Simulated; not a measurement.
Crystal: FeSi2 (Linzhiite).

```
Fe Si
1.0
     2.68400    0.00000    0.00000
     0.00000    2.68400    0.00000
     0.00000    0.00000    5.12800
Fe Si
1 2
Direct
  0.00000 0.00000 0.00000
  0.50000 0.50000 0.73000
  0.50000 0.50000 0.27000
```

Base run:

| Quantity | Value |
| --- | --- |
| Program | unnamed code |
| Functional | PBEsol |
| Potentials or basis | all-electron LAPW, scalar-relativistic |
| Cutoff | 264 eV (chosen from the basis error) |
| Basis error allowed | 0.002 eV/atom |
| k mesh | 10 × 10 × 5 |
| Occupations | fermi-dirac, width 0.05 eV |
| Spin | collinear spin, ferromagnetic start |
| Starting moments | [3.0, 0.0, 0.0] μB |
| Hubbard terms | Fe d U = 8 eV |

Its results: band gap on the k mesh none (metal or under the smearing width); pressure 26.3 GPa; net moment 2.14 μB per cell; site moments Fe +2.33; Si -0.06 μB; largest force 2.058 eV/Å.

Q: The run is repeated on the same cell with these changes: hubbard terms from Fe d U = 8 eV to Fe d U = 2 eV. What comes out?

A: Band gap on the k mesh none (metal or under the smearing width); pressure -2.6 GPa; net moment 0.16 μB per cell; site moments Fe +0.19; Si -0.01 μB; largest force 0.152 eV/Å.

Caveats: the magnetic state may not be the lowest; U is the effective U less J, on atomic orbitals that reach past the spheres; the U is typed as a test and isn't derived for this compound; forces of over 1 eV/Å show positions far from the minimum, so gaps and moduli don't describe the material at rest (some runs); the starting moments weren't kept (some runs).

Run times: of two timed runs behind this (inputs of 3 atoms), the shorter took 15 s of wall time and the longer 1.9 min, on 4 threads of Arm Neoverse V2. Launch command: `dft run input.yaml --threads 4 --pin off --max-ram 12288MiB --backend cpu --events-out ev --progress --plain --runs-dir out`. The hosts were shared, and the program was a development build.
